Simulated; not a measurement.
**Y on a Zn site in ZnSe**

All numbers are calculated (PBEsol, collinear spin where a state has unpaired electrons to hold, no spin-orbit coupling; PAW set soft_2, 420 eV, k-mesh 2×2×2 shifted by half a step), not measured.

The relaxed host crystal (Kohn–Sham gap 1.24 eV over the whole zone):

```
CELL_PARAMETERS angstrom
0.00000 2.81662 2.81662
2.81662 0.00000 2.81662
2.81662 2.81662 0.00000
ATOMIC_POSITIONS crystal
Zn 0.00000 0.00000 0.00000
Se 0.75000 0.75000 0.75000
```

Supercell of 32 atoms, rows of the matrix [[-1,3,-1],[3,-1,-1],[-1,-1,-1]] times the cell vectors; Y on a Zn site at (0.000, 0.000, 0.000) in fractions of the cell above. Atoms are relaxed at the host's cell; charged cells sit in a uniform background.

Distances from the Y atom (Å), by shell of the perfect crystal:

| shell | perfect crystal | charge +1 | charge 0 |
| --- | --- | --- | --- |
| 4 Se | 2.44 | 2.68 | 2.69 |

```json
{"charge": "+1", "moment of the cell (μB)": "0.00", "moment on Y (μB)": "0.00", "gap of the cell on the mesh (eV)": "2.98", "carriers": "none in the bands"}
{"charge": "0", "moment of the cell (μB)": "1.00", "moment on Y (μB)": "0.18", "gap of the cell on the mesh (eV)": "0.00", "carriers": "in a band of the host or near its edge"}
```

On this mesh the host's own supercell has a gap of 3.15 eV.

Problem. What do these numbers say about the valence and the carriers?

Solution. At charge 0 a carrier lies in a band of the host or at its edge (levels aligned by the semicore states), so it isn't shown to be bound to the defect (semilocal functionals spread carriers too far and can miss a bound one), and no level is taken from that state.

Problem. Where are the charge-transition levels, and which charge is stable?

Solution. No transition between neighbouring charges can be given. At the conduction band bottom the charges +1 and 0 tie once band filling is counted. Lowest charge for a Fermi level at the valence band top: +1, at mid gap: +1 (among the charges +1, 0). With the Fermi level at the valence band top the state +1 costs -2.25 eV, and -1.63 eV with the Fermi level at mid gap, which lies 0.62 eV above the valence band top; atoms are taken from and to the elements' standard states, where compounds of them would form first, so a negative cost isn't reached.

No formation energy is given for the neutral state, since the neutral cell holds a carrier in a band.

Relaxed cell at charge +1:

```
ZnSe Y_Zn charge 1
1.0
     5.6332   -5.6332    5.6332
    -5.6332    5.6332    5.6332
    -5.6332   -5.6332   -5.6332
Y Zn Se
1 15 16
Direct
  0.2500 0.7500 0.0000
  0.5030 0.7500 0.7424
  0.7500 0.7500 0.5000
  0.9924 0.0030 0.0000
  0.2500 0.0030 0.7424
  0.9924 0.7500 0.2530
  0.7500 0.2500 0.0000
  0.5076 0.0076 0.5106
  0.7606 0.0076 0.2576
  0.9970 0.2394 0.7470
  0.5030 0.4924 0.0000
  0.2500 0.2500 0.5000
  0.7394 0.4970 0.7470
  0.5076 0.2606 0.2576
  0.9970 0.4970 0.4894
  0.2500 0.4924 0.2530
  0.2500 0.0249 0.0000
  0.5013 0.0013 0.7537
  0.7476 0.9963 0.4976
  0.9987 0.2524 0.0000
  0.2500 0.2524 0.7487
  0.0037 0.0013 0.2513
  0.7524 0.4987 0.0000
  0.4963 0.2476 0.4976
  0.7476 0.2476 0.2463
  0.9751 0.4751 0.7251
  0.5249 0.7500 0.0000
  0.2500 0.4987 0.5024
  0.7524 0.7500 0.7487
  0.5013 0.5037 0.2513
  0.9987 0.7500 0.5024
  0.2500 0.7500 0.2749
```

Caveats: semilocal functionals make gaps too small, which shifts levels too; small supercell, so energies and levels can be off by tenths of an eV; the atoms kept the symmetry of the start, so a distorted state could lie lower; the program doubts the potential alignment, as is usual in cells this small.

Timing: 6 of the runs behind this needed 1.3 s to 3.2 min of wall time each (median 12 s), on 8 threads of Arm Neoverse V1. Among them: PBEsol cell relaxation (2 atoms), 2.1 s; PBEsol phonon run, 9.2 s; PBEsol single point (32 atoms), 16 s; PBEsol relaxation (2 runs, 32 atoms), 40 s to 3.2 min each. Launch command: `dft run input.yaml --threads 8 --pin off --max-ram 16384MiB --backend cpu --events-out ev --progress --plain --runs-dir out`. Each time covers all that its run computed. The machines were shared with other jobs. The program was a development build.
